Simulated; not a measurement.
Crystal: AlRh.

```
CELL_PARAMETERS angstrom
2.97732 0.00000 0.00000
0.00000 2.97732 0.00000
0.00000 0.00000 2.97732
ATOMIC_POSITIONS crystal
Rh 0.50000 0.50000 0.50000
Al 0.00000 0.00000 0.00000
```

The cell comes from a database or a generator and needn't be the stable form of this composition.

| Quantity | Value |
| --- | --- |
| Program | unnamed code |
| Task | single point |
| Functional | PBE |
| Potentials or basis | all-electron LAPW, scalar-relativistic |
| Cutoff | 246 eV (chosen from the basis error) |
| Basis error allowed | 0.001 eV/atom |
| k mesh | 9 × 9 × 9 |
| Occupations | fermi-dirac, width 0.05 eV |
| Spin | no spin polarisation |

On this cell: pressure 4.9 GPa; largest force zero by symmetry; band gap on the k mesh none (metal or under the smearing width).

The same run follows on a disturbed copy (atoms moved at random, drawn with an rms of 0.05 Å):

```xyz
2
Lattice="2.9773 0.0000 0.0000 0.0000 2.9773 0.0000 0.0000 0.0000 2.9773" Properties=species:S:1:pos:R:3 pbc="T T T"
Rh    1.5615    1.5565    1.5215
Al   -0.0215    0.0190    0.0046
```

Q: What changes?

A: The energy (extrapolated to zero smearing) moves by +20.0 meV/atom; pressure 5.8 GPa; largest force 0.736 eV/Å; band gap on the k mesh none (metal or under the smearing width).

Forces in eV/Å, atoms in the order of the input:
```
Rh  -0.628 -0.332 -0.193
Al   0.628  0.332  0.193
```

Stress tensor (GPa, compression positive):
```
5.52 0.73 0.43
0.73 5.83 0.23
0.43 0.23 5.91
```

Of two timed runs behind this (PBE single point; inputs of 2 atoms), the shorter needed 5.4 s of wall time and the longer 68 s, on one thread of AMD EPYC 7R43 (Zen 3). Launch command: `dft run input.yaml --threads 1 --pin off --max-ram 3072MiB --backend cpu --events-out ev --progress --plain --runs-dir out`. The hosts were shared, so the times are rough. The program was a development build.
